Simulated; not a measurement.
**AgBiSe₂, a database entry at a rescaled volume**

```xyz
4
Lattice="1.2403 -3.9945 0.0000 0.0000 2.1898 -3.5636 5.8121 3.9945 0.0000" Properties=species:S:1:pos:R:3 pbc="T T T"
Ag    0.0000    0.0000    0.0000
Bi    3.5262    1.0949   -1.7818
Se    4.8559    3.6976   -2.6371
Se    2.1965   -1.5078   -0.9265
```

Level: PBE, no spin polarisation; 420 eV; 9×9×9 Γ-centred mesh; fermi-dirac occupations (width 0.1 eV); the program, fixed geometry.

- Forces: The largest is on Se3 (and as large on other atoms): 0.67 eV/Å, components (-0.63, -0.20, -0.12). It makes 121° with the line to a nearest neighbour, Ag1 at 2.82 Å.
- Formation energy: -0.24 eV an atom against the elements' usual phases (free molecules for gases, crystals otherwise, with no correction for O₂ or N₂), so it is bound against them; other compounds may still compete. Relaxing would lower it.
- Electronic structure: The gap on the k mesh is 0.24 eV; the mesh may miss the band edges, so the true gap of this level can be smaller.
- Charges: Bader charges in e: Ag +0.33, Bi +0.97, Se -0.65. In the mean Bi gives up most and Se takes most.
- Stress: The pressure is -0.4 GPa (compression positive), so with the atoms held at these fractions the cell is close to zero pressure. The principal stresses -1.3, 0.0, 0.0 GPa differ, so its shape would change too.

Origin: a database entry at a rescaled volume. Caveats: an odd or shifted mesh can miss the band edges, so this level's true gap may be smaller; no spin-orbit coupling, which can shift this gap by tenths of an eV; the gap is not wide against the smearing.

Run time: the run behind this (4 atoms in its input) needed 47 s of wall time on one thread (processor not recorded). The program was a development build.
